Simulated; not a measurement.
# Ca3BN3, a database entry at a rescaled volume

```
CELL_PARAMETERS angstrom
3.55286 0.00000 0.00000
0.00000 3.55286 0.00000
0.00000 0.00000 8.22160
ATOMIC_POSITIONS crystal
N 0.00000 0.00000 0.33540
N 0.00000 0.00000 0.66460
Ca 0.50000 0.50000 0.27780
Ca 0.50000 0.50000 0.72220
N 0.50000 0.50000 0.00000
Ca 0.00000 0.00000 0.00000
B 0.00000 0.00000 0.50000
```

Level: PBE, no spin polarisation; 420 eV; 10×10×4 Γ-centred mesh; fermi-dirac occupations (width 0.1 eV); the program, fixed geometry.

(1) What is the formation energy?

(2) What does the stress say?

(3) Where is the largest force?

(4) Which element gives electrons and which takes them?

(5) What is the band gap?

Origin: a database entry at a rescaled volume.

Results:

(1) -1.07 eV an atom against the elements' usual phases (free molecules for gases, crystals otherwise, with no correction for O₂ or N₂), so it is bound against them; other compounds may still compete. Relaxing would lower it.

(2) The pressure is 0.0 GPa (compression positive), so with the atoms held at these fractions the cell is close to zero pressure. The principal stresses -0.8, 0.4, 0.4 GPa differ, so its shape would change too.

(3) The largest is on Ca3 (and as large on other atoms): 0.17 eV/Å, components (0.00, 0.00, -0.17). It makes 0° with the line to a nearest neighbour, N5 at 2.28 Å, pointing towards it.

(4) Bader charges in e: Ca +1.41, B +1.97, N -2.15 to -1.91. In the mean B gives up most and N takes most.

(5) The gap is 0.50 eV, indirect (the least direct gap found is 0.51 eV).

The run behind this (7 atoms in its input) took 52 s of wall time on one thread (processor not recorded). The program was a development build.
